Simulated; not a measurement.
RbAu: all-electron results

```
Rb Au
1.0
     4.10459    0.00000    0.00000
     0.00000    4.10459    0.00000
     0.00000    0.00000    4.10459
Rb Au
1 1
Cartesian
  2.0523 2.0523 2.0523
  0.0000 0.0000 0.0000
```

Atoms are numbered in the order listed.

Conventional cell: a = 4.105 Å, b = 4.105 Å, c = 4.105 Å, α = 90.00°, β = 90.00°, γ = 90.00°. Rb (atom 1) has 8 Au at 3.55 Å as nearest neighbours. Au (atom 2) has 8 Rb at 3.55 Å as nearest neighbours.

Structure from Materials Project entry mp-30373 (possibly hypothetical), not relaxed further.

No spin–orbit coupling, which matters for the heavy atoms here.

All numbers are computed: DFT, r2SCAN, all-electron LAPW, scalar-relativistic; DFT, r2SCAN, PAW with the program's default frozen-core files, scalar-relativistic.

For LAPW: a Γ-centred 7×7×7 k mesh, Fermi–Dirac smearing of 0.01 eV, basis error target 0.25 meV/atom, no spin polarisation. PAW takes a cutoff of 500 eV at this cell (files made with PBE, cores remade for this functional). The runs share mesh, smearing and spin set-up. Values come from LAPW unless marked.

* Bader charges (from the PAW run): Rb1 +0.78, Au2 -0.78 e
* Löwdin charges (with 0.06 e of the cell spilling out of the atomic basis, so their sizes and signs hang on that basis): Rb1 0.66, Au2 -0.60 e
* Volume per atom: 233.3 bohr³
* Pressure at this cell: -1.0 kbar

Band gap: what does the calculation give?

0.55 eV, indirect from R (0.5, 0.5, 0.5) to X (0, 0.5, 0).

Give the computed value. Smallest direct gap on the path.

1.93 eV.

Of two timed runs behind this (inputs of 2 atoms), the shorter needed 14 s of wall time and the longer 24 s, on one thread (processor not recorded). The program was a development build.
